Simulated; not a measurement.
How the vibrations of ZrOs change with volume

Computed with an electronic-structure code, DFT LDA, scalar-relativistic, plane waves, PAW. Settings: 420 eV plane-wave cutoff, Γ-centred 14×14×14 mesh, Fermi-Dirac smearing of 0.15 eV. No spin polarisation. Phonons by linear response, acoustic sum rule imposed.

The cell, relaxed at this level:
```cif
data_structure
_symmetry_space_group_name_H-M 'P 1'
_symmetry_Int_Tables_number 1
_cell_length_a 3.2260
_cell_length_b 3.2260
_cell_length_c 3.2260
_cell_angle_alpha 90.000
_cell_angle_beta 90.000
_cell_angle_gamma 90.000
_cell_volume 33.57
loop_
_atom_site_label
_atom_site_type_symbol
_atom_site_fract_x
_atom_site_fract_y
_atom_site_fract_z
_atom_site_occupancy
Zr1 Zr 0.50000 0.50000 0.50000 1
Os1 Os 0.00000 0.00000 0.00000 1
```

In a metal, frequencies depend on the k mesh and the smearing, soft modes most. Spin–orbit coupling is left out, which can shift energies with elements as heavy as these.

Cells at 0.98 and 1.02 times the equilibrium volume were relaxed in shape and atoms as far as symmetry leaves them free; γ = −d ln ν / d ln V, modes matched by rank.

Question: Give the optical frequencies at Γ (cm⁻¹) at the three volumes and the mode Grüneisen parameters.

Answer:
| 0.98 V | V | 1.02 V | γ | degeneracy |
| --- | --- | --- | --- | --- |
| 197 | 188 | 179 | 2.36 | 3 |

Question: What pressures hold the two strained cells, and what bulk modulus follows?

Answer: 4.96 GPa at 0.98 V and -4.48 GPa at 1.02 V, so B = −dP/d ln V ≈ 236 GPa.

Wall-clock times, where recorded: LDA single point (2 runs, 2 atoms), 3.7 to 4.1 s each; LDA cell relaxation (2 atoms), 31 s; LDA phonon run (3 runs), 47 to 81 s each. They ran on one thread of Arm Neoverse N1 or Arm Neoverse V1. Launch command: `dft run input.yaml --threads 1 --pin off --max-ram 3072MiB --backend cpu --events-out ev --progress --plain --runs-dir out`. Each time covers all that its run computed. The hosts were shared, so the times are rough. The program was a development build.
